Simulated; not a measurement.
# ScCuO2: relaxation of cell and atoms with LDA

The system is ScCuO2.

```
CELL_PARAMETERS angstrom
1.60775 0.92823 5.69633
-1.60775 0.92823 5.69633
0.00000 -1.85647 5.69633
ATOMIC_POSITIONS crystal
Cu 0.00000 0.00000 0.00000
Sc 0.50000 0.50000 0.50000
O 0.89480 0.89480 0.89480
O 0.10520 0.10520 0.10520
```

* Program: an electronic-structure code
* Task: relaxation of cell and atoms
* Functional: LDA
* Potentials or basis: built-in PAW
* Cutoff: 420 eV (not typed: the program's choice for these potentials)
* k mesh: 7 × 7 × 7
* Occupations: fermi-dirac, width 0.05 eV
* Spin: no spin polarisation

```yaml
Relaxed_volume: 12.13 Å³/atom
Relaxed_cell: a = 5.878 Å, b = 5.878 Å, c = 5.878 Å, α = 31.26°, β = 31.26°, γ = 31.26°
Space_group_after_relaxing_to_0.05_Å: R-3m (No. 166)
Energy_gained_by_relaxing: 20.5 meV/atom
Ionic_steps: 8
Pressure_after_relaxing: 0.0 GPa
Band_gap_on_the_k_mesh: 2.30 eV, indirect (least direct gap 2.43 eV)
```

The path:
```
step  energy change (eV)  largest force (eV/Å)  volume (Å³)
   1              0.0000                0.6601        51.01
   2             -0.0859                0.0202        49.05
   3             -0.0898                0.0261        48.56
   4             -0.0897                0.0119        48.61
   5             -0.0897                0.0001        48.61
   6             -0.0819                0.0010        48.61
   7             -0.0822                0.0016        48.53
   8             -0.0818                0.0016        48.53
```

Final structure:
```
CELL_PARAMETERS angstrom
1.58367 0.91433 5.58589
-1.58367 0.91433 5.58589
0.00000 -1.82867 5.58589
ATOMIC_POSITIONS crystal
Cu 0.00000 0.00000 0.00000
Sc 0.50000 0.50000 0.50000
O 0.89329 0.89329 0.89329
O 0.10671 0.10671 0.10671
```

Levels at points of the mesh, in eV from the valence-band top:
| k point | band 19 | band 20 | band 21 | band 22 | band 23 | band 24 |
| --- | --- | --- | --- | --- | --- | --- |
| (0.00, 0.00, 0.00) | -1.36 | -0.95 | -0.95 | 2.79 | 3.53 | 3.53 |

It took 11 s on 2 threads of Arm Neoverse V2, on a shared host, peak memory 0.38 GiB.

Caveat: odd divisions of the mesh miss points on the zone boundary, where band edges often lie, so the gap on the mesh can be too wide; the plane-wave basis is chosen anew once the cell has moved, so the energies of steps on either side of that aren't comparable; the pressure holds a Pulay correction of +0.7 GPa for the finite cutoff; the PAW data sets come from PBE, with cores solved anew for the run's functional, which leaves a small shift of forces and pressure. LDA usually gives volumes a few per cent too small.
